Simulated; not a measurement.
# Straining BaZn

Level of theory: DFT PBEsol, scalar-relativistic, plane waves, PAW. Settings: 420 eV cutoff, 10×10×10 k-mesh, Gaussian smearing of 0.10 eV, no spin polarisation.

Starting point, cell and atoms relaxed:

```
Ba Zn
1.0
     3.99071    0.00000    0.00000
     0.00000    3.99071    0.00000
     0.00000    0.00000    3.99071
Ba Zn
1 1
Cartesian
  0.0000 0.0000 0.0000
  1.9954 1.9954 1.9954
```

Deformation: all cell vectors scaled alike, the atoms relaxed, all within the symmetry that the strain leaves. Energies are extrapolated to zero smearing.

```
strain (%)  ΔE (meV/atom) a (Å) b (Å) c (Å)
      -3.0           21.3  3.871  3.871  3.871
      -2.0            9.1  3.911  3.911  3.911
      -1.0            2.1  3.951  3.951  3.951
      +0.0            0.0  3.991  3.991  3.991
      +1.0            2.2  4.031  4.031  4.031
      +2.0            8.4  4.071  4.071  4.071
      +3.0           18.2  4.110  4.110  4.110
```

(1) What stiffness (1/V) d²E/dε² at zero strain does a cubic fit over all points give?

## Answers

(1) A cubic fit gives (1/V) d²E/dε² = 221 GPa at zero strain (nine times the bulk modulus at fixed shape).

Cost: 7 of the runs behind this (PBEsol single point; inputs of 2 atoms) needed 3.4 to 4.7 s of wall time each (median 4.4 s), on one thread (processor not recorded). Launch command of the longest: `dft run input.yaml --threads 1 --pin off --max-ram 1331MiB --backend cpu --events-out ev --progress --plain --runs-dir out`. The program was a development build.
